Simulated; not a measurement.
The system is PdPt.

```
Pt Pd
1.0
     1.38340    0.79871    4.56037
    -1.38340    0.79871    4.56037
     0.00000   -1.59741    4.56037
Pt Pd
1 1
Direct
  0.50000 0.50000 0.50000
  0.00000 0.00000 0.00000
```

The cell comes from a database or a generator and needn't be the stable form of this composition.

Program: an electronic-structure code. Alike in all runs: task band structure; potentials or basis all-electron LAPW, scalar-relativistic; no spin polarisation; cell as given; cutoff (eV) 272; smearing fermi-dirac 0.05 eV; basis error allowed 0.001 eV/atom.

Task: Order these runs on this cell by their pressure, lowest first.
A. level LDA; k mesh 11 × 11 × 11
B. level PBEsol; k mesh 8 × 8 × 8
C. level r2SCAN; k mesh 11 × 11 × 11

Result: A (-11.3 GPa), B (-5.4 GPa), C (-0.8 GPa).

Caveats: the k mesh is thin for a metal, which can move the energy by tens of meV per atom (some runs).

Not every run made on this cell is shown here.

Time and hardware: 3 timed runs behind this (inputs of 2 atoms) took 76 to 93 s of wall time each, on one thread of Arm Neoverse V2 or Intel Xeon at 2.5 GHz (Skylake/Cascade Lake). The hosts were shared, and the program was a development build.
